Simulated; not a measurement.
**K-41 nuclear quadrupole resonance in K₃GePCO₇**

Cell: a Materials Project structure (computed, not necessarily an observed phase).

```cif
data_K3GePCO7
_symmetry_space_group_name_H-M 'P2_1/m'
_symmetry_Int_Tables_number 11
_cell_length_a 5.5985
_cell_length_b 7.3446
_cell_length_c 10.0053
_cell_angle_alpha 90.000
_cell_angle_beta 91.373
_cell_angle_gamma 90.000
loop_
_atom_site_label
_atom_site_type_symbol
_atom_site_symmetry_multiplicity
_atom_site_Wyckoff_symbol
_atom_site_fract_x
_atom_site_fract_y
_atom_site_fract_z
K1 K 2 e 0.2371 0.2500 0.9170
K2 K 4 f 0.7442 0.0019 0.7397
Ge Ge 2 e 0.2220 0.7500 0.6284
P P 2 e 0.2906 0.2500 0.5825
C C 2 e 0.2620 0.7500 0.9268
O13 O 2 e 0.7318 0.2500 0.9423
O14 O 2 e 0.0566 0.7500 0.8625
O15 O 2 e 0.4597 0.7500 0.8612
O16 O 4 f 0.2300 0.0777 0.6660
O18 O 2 e 0.5657 0.2500 0.5542
O19 O 2 e 0.8517 0.7500 0.5550
```

One atom of each set is listed.

All values are calculated (DFT, PBE, plane waves and PAW, scalar-relativistic, 420 eV cutoff, Γ-centred 4×3×2 k-points, Fermi–Dirac smearing 0.02 eV), not measured.

K-41: I = 3/2, Q = 73.40 mb (year-2017 value). Static lattice, zero field.

Task: Predict the zero-field K-41 lines of each site.

Result: For I = 3/2 there is one line, ν = (|C_Q|/2)(1 + η²/3)^½.

```
site  atoms  V_zz (10²¹ V/m²)  C_Q (MHz)     η  line frequencies (MHz)
  K1      2              4.02       7.13  0.19                    3.59
  K2      4              0.93       1.66  0.68                   0.890
```

Task: And for K-39 (I = 3/2, Q = 60.30 mb) on K1?

Result: C_Q scales with Q to 5.86 MHz, with lines at 2.95 MHz.

The largest force is 0.5 eV/Å, so the atoms aren't at the calculated equilibrium and relaxing them would move these values.

Hardware: 1 thread of Arm Neoverse V1 (aarch64; 8 cores open to the job, memory cap 2.5 GiB, no GPU), a shared host with a load of 0.8 a core. Wall time 81 s, CPU time 81 s, peak memory 0.92 GiB.
